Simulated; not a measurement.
# PdRh: the effect of functional

PdRh:

```
Pd Rh
1.0
     1.36996    0.79095    4.46508
    -1.36996    0.79095    4.46508
     0.00000   -1.58189    4.46508
Pd Rh
1 1
Direct
  0.00000 0.00000 0.00000
  0.50000 0.50000 0.50000
```

The cell comes from a database or a generator and needn't be the stable form of this composition.

The cell isn't the ideal one: volume scaled by 0.98.

Alike in all runs:

| Item | Value |
| --- | --- |
| Program | unnamed code |
| Task | single point |
| Potentials or basis | built-in PAW |
| k mesh | 11 × 11 × 11 |
| Occupations | fermi-dirac, width 0.05 eV |
| Spin | no spin polarisation |

| functional | cutoff | pressure (GPa) |
| --- | --- | --- |
| LDA | 420 eV (not typed: the program's choice for these potentials) | -13.6 |
| PBEsol | 420 eV (not typed: the program's choice for these potentials) | -7.8 |
| r2SCAN | 500 eV (not typed: the program's choice for these potentials) | ? |

Question: What does the run with functional r2SCAN give?

Answer: Pressure -3.3 GPa.

Caveats: the PAW data sets come from PBE, with cores solved anew for the run's functional, which leaves a small shift of forces and pressure.

Wall times with 2 atoms in the input: LDA single point, 4.1 s; PBEsol single point, 5.2 s; r2SCAN single point, 8 s. They ran on one thread of Intel Xeon at 2.3 GHz. Each time covers all that its run computed. The hosts were shared with other jobs. The program was a development build.
